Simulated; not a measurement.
TaCuN2:

```
Ta Cu N
1.0
     1.56800    0.90529    5.81267
    -1.56800    0.90529    5.81267
     0.00000   -1.81057    5.81267
Ta Cu N
1 1 2
Direct
  0.50000 0.50000 0.50000
  0.00000 0.00000 0.00000
  0.88100 0.88100 0.88100
  0.11900 0.11900 0.11900
```

Base run:

- Program: an electronic-structure code
- Functional: PBEsol
- Potentials or basis: all-electron LAPW, non-relativistic
- Cutoff: 411 eV (chosen from the basis error)
- Basis error allowed: 0.002 eV/atom
- k mesh: 10 × 10 × 10
- Occupations: fermi-dirac, width 0.05 eV
- Spin: no spin polarisation

Its results: band gap on the k mesh 0.67 eV, indirect (least direct gap 1.08 eV); pressure 26.3 GPa; largest force 6.908 eV/Å.

Question: The run is repeated on the same cell with these changes: potentials or basis from all-electron LAPW, non-relativistic to all-electron LAPW, inner shells corrected to Dirac's equation. What comes out?

Answer: Band gap on the k mesh 0.93 eV, indirect (least direct gap 1.38 eV); pressure 17.4 GPa; largest force 6.387 eV/Å.

Caveats: spin-orbit coupling is left out, which moves the levels of the heavy elements; forces of over 1 eV/Å show positions far from the minimum, so gaps and moduli don't describe the material at rest; relativity is left out, which matters for the heavier elements (some runs).

A k mesh can miss the band edges.

Run times: two timed runs behind this (PBEsol band structure; inputs of 4 atoms) needed 2.2 min of wall time each, on 2 threads of Intel Xeon at 2.5 GHz (Skylake/Cascade Lake). Launch command: `dft run input.yaml --threads 2 --pin off --max-ram 8192MiB --backend cpu --events-out ev --progress --plain --runs-dir out`. The hosts were shared, so the times are rough. The program was a development build.
